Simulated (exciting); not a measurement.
This exciting sodium run on GaAs needs a look.

File input.xml:

```xml
<input>
  <title>GaAs</title>
  <structure speciespath="./" tshift="false">
    <crystal scale="7.4528878241">
      <basevect>0.000524607836 0.704910148215 0.709296417404</basevect>
      <basevect>0.727096825280 0.006317353421 0.703503671818</basevect>
      <basevect>0.741648417207 0.713668741000 -0.008233984949</basevect>
    </crystal>
    <species speciesfile="As.xml" rmt="2">
      <atom coord="0.750000000000 0.750000000000 0.750000000000"/>
    </species>
    <species speciesfile="Ga.xml" rmt="2">
      <atom coord="0.000000000000 0.000000000000 0.000000000000"/>
    </species>
  </structure>
  <groundstate do="fromscratch" ngridk="1 1 1" rgkmax="8" gmaxvr="14" lmaxapw="10" lmaxmat="10" lmaxvr="8" xctype="GGA_PBE_SOL" stype="Methfessel-Paxton 1" swidth="0.00367493" nempty="20" ValenceRelativity="iora*" epsengy="1e-05" epspot="1e-05" maxscl="60" outputlevel="normal">
    <spin spinorb="true"/>
  </groundstate>
</input>
```

Potentials or basis: all-electron LAPW+lo, shipped species files, valence relativity iora*.

Launch:

```console
$ OMP_NUM_THREADS=1 exciting_smp
```

INFO.OUT:

```text
================================================================================
EXCITING SODIUM started
All units are atomic (Hartree, Bohr, etc.)
================================================================================

********************************************************************************
* Ground-state run starting from atomic densities                              *
********************************************************************************

++++++++++++++++++++++++++++++++++++++++++++++++++++++++++++++++++++++++++++++++
[... 874 lines left out ...]
+ Self-consistent loop stopped                                                 +
++++++++++++++++++++++++++++++++++++++++++++++++++++++++++++++++++++++++++++++++
 STATE.OUT is written

********************************************************************************
* Groundstate module stopped                                                   *
********************************************************************************

--------------------------------------------------------------------------------
- CAUTION! Warnings have been written in file WARNING.OUT !                    -
--------------------------------------------------------------------------------
================================================================================
| EXCITING SODIUM stopped                                                      =
================================================================================
```

Among its messages:

```text
Warning(gndstate): Reached self-consistent loops maximum
```

Task: How did it end, and where is the flaw?

Result: No converged result was reached. The input holds a flaw that was put in on purpose: one k point (ngridk = 1 × 1 × 1).

Cost: the exciting run behind this (2 atoms in its input) lasted 2.4 min of wall time on one thread of Arm Neoverse V2. The host was shared with other jobs.
